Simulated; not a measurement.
# EuZn: levels along high-symmetry lines

```
CELL_PARAMETERS angstrom
3.80800 0.00000 0.00000
0.00000 3.80800 0.00000
0.00000 0.00000 3.80800
ATOMIC_POSITIONS crystal
Eu 0.00000 0.00000 0.00000
Zn 0.50000 0.50000 0.50000
```

Atom numbers follow the list: Eu1, Zn2.

The cell is COD entry 1524569, as deposited and not checked against the literature; nothing was relaxed.

Where the f shell is localised, expect the real compound to differ from this run without U.

The magnetic state is the one reached from the start moments; no search over orders was made, so it needn't be the ground state.

No spin–orbit coupling, which matters for the heavy atoms here.

All numbers below come from DFT, PBE, all-electron LAPW, scalar-relativistic.

The runs use a Γ-centred 10×10×10 k mesh, Fermi–Dirac smearing of 0.05 eV, basis error target 1 meV/atom, spin-polarised from start moments Eu1 7 μB, ending with a cell moment of 7.01 μB.

Points in fractions of the reciprocal vectors of this cell: Γ (0, 0, 0), X (0, 0.5, 0), M (0.5, 0.5, 0), R (0.5, 0.5, 0.5). The path joins them by straight lines in the order Γ–X–M–Γ–R–X–R–M; legs that retrace an earlier one aren't tabulated. Energies are in eV from the Fermi level.

(1) Metal or insulator at this level of theory?

(2) Tabulate bands 23 to 30 of the spin-up channel, counted from the lowest band of the run, along the path.

Answers

(1) No gap opens: metallic or semimetallic.

(2) 
```
k (1/Å)  point  band 23  band 24  band 25  band 26  band 27  band 28  band 29  band 30
   0.00      Γ    -0.37    -0.37    -0.37    -0.33     0.34     0.34     4.44     4.44
   0.21           -0.38    -0.36    -0.36    -0.33     0.25     0.41     3.41     3.41
   0.41           -0.37    -0.34    -0.34    -0.34    -0.29     0.58     2.49     2.49
   0.62           -0.36    -0.36    -0.34    -0.30    -0.30     0.77     1.88     1.88
   0.82      X    -0.35    -0.35    -0.34    -0.28    -0.28     0.86     1.66     1.66
   1.03           -0.37    -0.36    -0.34    -0.29    -0.28     1.03     1.40     1.81
   1.24           -0.40    -0.39    -0.32    -0.29    -0.28     0.90     1.33     2.24
   1.44           -0.41    -0.40    -0.29    -0.28    -0.23     0.52     1.19     2.78
   1.65      M    -0.39    -0.39    -0.28    -0.27     0.39     0.39     0.39     3.08
   1.94           -0.40    -0.39    -0.29    -0.29    -0.24     0.37     1.49     2.74
   2.23           -0.37    -0.37    -0.32    -0.32    -0.11     0.33     1.71     2.57
   2.53           -0.38    -0.37    -0.36    -0.33     0.33     0.36     2.47     3.17
   2.82      Γ    -0.37    -0.37    -0.37    -0.33     0.34     0.34     4.44     4.44
   3.17           -0.37    -0.37    -0.36    -0.34     0.40     0.40     1.98     3.26
   3.53           -0.38    -0.38    -0.37    -0.33     0.26     0.26     1.08     2.53
   3.89           -0.40    -0.39    -0.39    -0.30    -0.21    -0.21     1.49     3.35
   4.25      R    -0.39    -0.39    -0.39    -0.29    -0.29    -0.29     0.22     5.19
   4.54           -0.39    -0.39    -0.39    -0.29    -0.25    -0.24     1.21     3.43
   4.83           -0.40    -0.39    -0.37    -0.30    -0.23     0.07     2.21     2.66
   5.12           -0.37    -0.37    -0.36    -0.29    -0.28     1.04     1.22     2.11
   5.41      X    -0.35    -0.35    -0.34    -0.28    -0.28     0.86     1.66     1.66
   6.58      R    -0.39    -0.39    -0.39    -0.29    -0.29    -0.29     0.22     5.19
   6.79           -0.39    -0.39    -0.39    -0.28    -0.27    -0.27     0.70     3.64
   6.99           -0.39    -0.39    -0.37    -0.28    -0.18    -0.18     1.95     2.14
   7.20           -0.39    -0.39    -0.32    -0.27     0.13     0.13     0.82     3.46
   7.40      M    -0.39    -0.39    -0.28    -0.27     0.39     0.39     0.39     3.08
```

Run time: the run behind this (2 atoms in its input) took 70 s (wall time) on one thread (processor not recorded). The program was a development build.
